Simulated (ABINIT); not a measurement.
A calculation with ABINIT 10.8.3 (patched build) of SiO2 (native input, structure typed inline):

The input run.abi:

```
# Pseudopotentials
pp_dirpath "./"
pseudos "Si.GGA_PBE-JTH.xml, O.GGA_PBE-JTH.xml"

# Structure
acell 3*1.0
rprim
     7.5127424507     4.3374838763     4.9445488723
    -7.5127424507     4.3374838763     4.9445488723
     0.0000000000    -8.6749677526     4.9445488723
ntypat 2
znucl 14 8
natom 9
typat 1 1 1 2 2 2 2 2 2
xred
     0.2843290800     0.5000000000     0.7156709200
     0.5000000000     0.7156709200     0.2843290800
     0.7156709200     0.2843290800     0.5000000000
     0.3335183350     0.6664816650     0.0000000000
     0.6664816650     0.0000000000     0.3335183350
     0.0000000000     0.3335183350     0.6664816650
     0.6905117700     0.5000000000     0.3094882300
     0.5000000000     0.3094882300     0.6905117700
     0.3094882300     0.6905117700     0.5000000000

# Plane-wave basis
ecut 23.0
pawecutdg 45.0
pawxcdev 0
pawovlp 30

# k points
kptopt 1
ngkpt 5 5 5
nshiftk 1
shiftk 0.0 0.0 0.0

# Exchange and correlation
ixc 11

# Bands and occupations
nband 30
occopt 3
tsmear 0.05 eV

# SCF cycle
nstep 100
tolvrs 1.0e-9

# Output
iomode 3
prtwf 0
prteig 0
prtebands 0
enunit 2
prtden 1
prtvha 1
prtvclmb 1
prtpot 1
```

Potentials or basis: JTH PAW PBE v2.0.

The run is started by

```bash
$ mpirun --bind-to none -np 4 abinit run.abi > log 2>&1
```

The cell comes from a database or a generator and needn't be the stable form of this composition.

Q: Write the same calculation in another form: ASE script, structure typed inline.

A: As run:

File run.py:

```python
import json, os
import numpy as np
from ase.units import GPa
from ase.calculators.abinit import Abinit, AbinitProfile
from ase import Atoms

atoms = Atoms(['Si', 'Si', 'Si', 'O', 'O', 'O', 'O', 'O', 'O'],
              cell=[[3.9755720963, 2.29529762, 2.6165425814], [-3.9755720963, 2.29529762, 2.6165425814], [0.0, -4.59059524, 2.6165425814]],
              scaled_positions=[[0.28432908, 0.5, 0.71567092], [0.5, 0.71567092, 0.28432908], [0.71567092, 0.28432908, 0.5], [0.333518335, 0.666481665, 0.0], [0.666481665, 0.0, 0.333518335], [0.0, 0.333518335, 0.666481665], [0.69051177, 0.5, 0.30948823], [0.5, 0.30948823, 0.69051177], [0.30948823, 0.69051177, 0.5]],
              pbc=True)

profile = AbinitProfile(command='mpirun --bind-to none -np 4 abinit', pp_paths=[os.path.abspath('pseudos')])
params = dict(
    pps='pawxml', xc='PBE',
    ecut=625.8619,
    pawecutdg=1224.5124,
    pawxcdev=0,
    pawovlp=30,
    kptopt=1,
    ngkpt=[5, 5, 5],
    nshiftk=1,
    shiftk=[0.0, 0.0, 0.0],
    ixc=11,
    nband=30,
    occopt=3,
    tsmear=0.05,
    nstep=100,
    tolvrs=1e-09,
    prtwf=0,
    prtden=0,
)

atoms.calc = Abinit(profile=profile, directory='run', **params)
energy = atoms.get_potential_energy()
forces = atoms.get_forces()
stress = atoms.get_stress()
print(f'energy {energy:.6f} eV')
print('forces (eV/A)')
print(np.round(forces, 5))
print('stress (GPa, Voigt, tension positive)', np.round(stress / GPa, 4))
json.dump(dict(energy=energy, forces=forces.tolist(), stress=stress.tolist(), cell=atoms.cell.tolist(), frac=atoms.get_scaled_positions(wrap=False).tolist()), open('results.json', 'w'))
```

Potentials or basis: JTH PAW PBE v2.0.

The run is started by

```console
$ python run.py
```

Both were run:

|  | native input, structure typed inline | ASE script, structure typed inline |
| --- | --- | --- |
| Pressure | 2.5 GPa | 2.5 GPa |
| Largest force | 0.254 eV/Å | 0.254 eV/Å |
| Band gap on the k mesh | 5.69 eV, indirect (least direct gap 5.71 eV) | 5.69 eV, indirect (least direct gap 5.71 eV) |

Keys that steer only the numerical path or the files written may differ.

Caveat: an odd mesh through Γ misses points on the zone boundary, where band edges often lie; the atomic spheres overlap.

Timing: of two timed runs behind this (PBE single point; inputs of 9 atoms), the shorter took 54 s of wall time and the longer 55 s, on 4 MPI ranks of Arm Neoverse V1. The hosts were shared with other jobs, which can slow a run.
